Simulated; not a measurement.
# EuMg2Bi2 (P-3m1): other levels of theory at one geometry

An exercise on one series of results from a longer session: the logs are not shown, and one member is left open.

Program: an electronic-structure code. Level of theory: DFT at several levels, plane waves, PAW. These are calculated values, not measurements.

4 further runs of the same task are left out: 1 for a known fault of the program, 3 that didn't finish. Runs told in other sessions of the task aren't counted.

### The system as given

Symmetry: P-3m1, No. 164, trigonal system. Conventional cell: a = 4.845 Å, b = 4.845 Å, c = 7.913 Å, α = 90.00°, β = 90.00°, γ = 120.00°. Eu (site symmetry -3m) is surrounded by 6 Bi at 3.42 Å. Mg (site symmetry 3m) is surrounded by 4 Bi at 2.96 to 2.99 Å. Bi (site symmetry 3m) has 4 Mg at 2.96 to 2.99 Å and 3 Eu at 3.42 Å in its first shell of neighbours.

As a file:

```
CELL_PARAMETERS angstrom
4.84466 0.00000 0.00000
-2.42233 4.19559 0.00000
0.00000 0.00000 7.91306
ATOMIC_POSITIONS crystal
Eu 0.00000 0.00000 0.00000
Mg 0.66667 0.33333 0.62722
Mg 0.33333 0.66667 0.37278
Bi 0.66667 0.33333 0.24894
Bi 0.33333 0.66667 0.75106
```

An earlier run at PBE+U (U_eff = 6 eV on Eu 4f) left this cell at 32.169 Å³/atom and 0.00 GPa (6×6×4 mesh), gap on the mesh 0.19 eV, spin moments in the atoms' spheres Eu 6.96 μB.

Levels to run: PBE+U with U = 7 eV on Eu 4f; PBE+U with U = 5 eV on Eu 4f; PBE+U with U = 3 eV on Eu 4f; PBE+U+SOC with U = 6 eV on Eu 4f, moments along [001]; HSE06; PBE+U+SOC with U = 6 eV on Eu 4f, moments along [111]. Hardware: 4 threads of Arm Neoverse V2, shared host.

Set-up of the first run:

Contents of input.yaml:

```yaml
crystal:
  lattice:
    - [4.8446556324, 0.0, 0.0]
    - [-2.4223278162, 4.1955948503, 0.0]
    - [0.0, 0.0, 7.9130588463]
  atoms:
    - { symbol: Eu, position: [0.0, 0.0, 0.0], spin: 7.66 }
    - { symbol: Mg, position: [0.6666666667, 0.3333333333, 0.6272173469] }
    - { symbol: Mg, position: [0.3333333333, 0.6666666667, 0.3727826531] }
    - { symbol: Bi, position: [0.6666666667, 0.3333333333, 0.2489373421] }
    - { symbol: Bi, position: [0.3333333333, 0.6666666667, 0.7510626579] }
basis:
  ecutwfc: 420
  ecutrho_ratio: 4
kpoints:
  mp_grid: { grid: [6, 6, 4] }
hamiltonian:
  xc: pbe
  hubbard: { sites: [{ species: Eu, l: f, u_eff: 7.0 }] }
scf:
  occupations: { method: gaussian, width: 0.05 }
  lower_state_search: "off"
output:
  forces: true
  stress: true
  eigenvalues: true
  populations: true
  hubbard: { sites: [{ species: Eu, l: f }] }
  dos: { projected: true, de: 0.02 }
magnetization:
  spin_polarized: true
checkpoint:
  read: start.run
  write: ck
  compress: false
  write_wavefunctions: false
  write_every: 100000
```

start.run holds the state of a PBE+U run on this cell.

Started as:

```
> dft run input.yaml --threads 4 --pin off --max-ram 7168MiB --backend cpu --events-out ev --progress --plain --runs-dir out
```

Among the steps run: PBE+U with U = 7 eV on Eu 4f; PBE+U with U = 5 eV on Eu 4f; PBE+U with U = 3 eV on Eu 4f; Seeding on a coarse mesh: PBE+U+SOC with U = 6 eV on Eu 4f, moments along [001]; PBE+U+SOC with U = 6 eV on Eu 4f, moments along [001]; HSE06; Seeding on a coarse mesh: PBE+U+SOC with U = 6 eV on Eu 4f, moments along [111]; PBE+U+SOC with U = 6 eV on Eu 4f, moments along [111].

One of the session's tables, all rows but one given; the rest of the session is left out.

```
                                                level  pressure (GPa)  largest spin moment (μB)
                         PBE+U with U = 6 eV on Eu 4f             0.0                      6.96
                         PBE+U with U = 3 eV on Eu 4f               ?                         ?
                         PBE+U with U = 5 eV on Eu 4f             0.0                      6.96
                         PBE+U with U = 7 eV on Eu 4f             0.0                      6.97
PBE+U+SOC with U = 6 eV on Eu 4f, moments along [001]             0.0                      6.92
PBE+U+SOC with U = 6 eV on Eu 4f, moments along [111]             0.0                      6.92
                                                HSE06            -0.7                      6.98
```

**Question.** Estimate the row for PBE+U with U = 3 eV on Eu 4f.

The run gave: pressure (GPa): -0.1; largest spin moment (μB): 6.95. In the column «pressure (GPa)» it lies between HSE06 (-0.7) and PBE+U with U = 6 eV on Eu 4f (0.0).

To keep in mind: Runs that start from the base's state can stay on it, so another U may have a lower state that wasn't reached. Warnings in the runs' records: stability check not made, stress scf threshold loose, filled band counts differ across k points, stress exchange threshold loose.

Cost: 9 timed runs behind this (inputs of 5 atoms) needed 5.8 s to 3.5 min of wall time each (median 38 s), on 4 threads of Arm Neoverse V2. Among them: PBE+U single point (3 runs), 5.8 to 6.1 s each; PBE+U single point with spin-orbit coupling (4 runs), 27 s to 2.1 min each; HSE06 single point, 3.5 min. This isn't a like-for-like benchmark. The machines were shared, so the times are rough. The program was a development build.
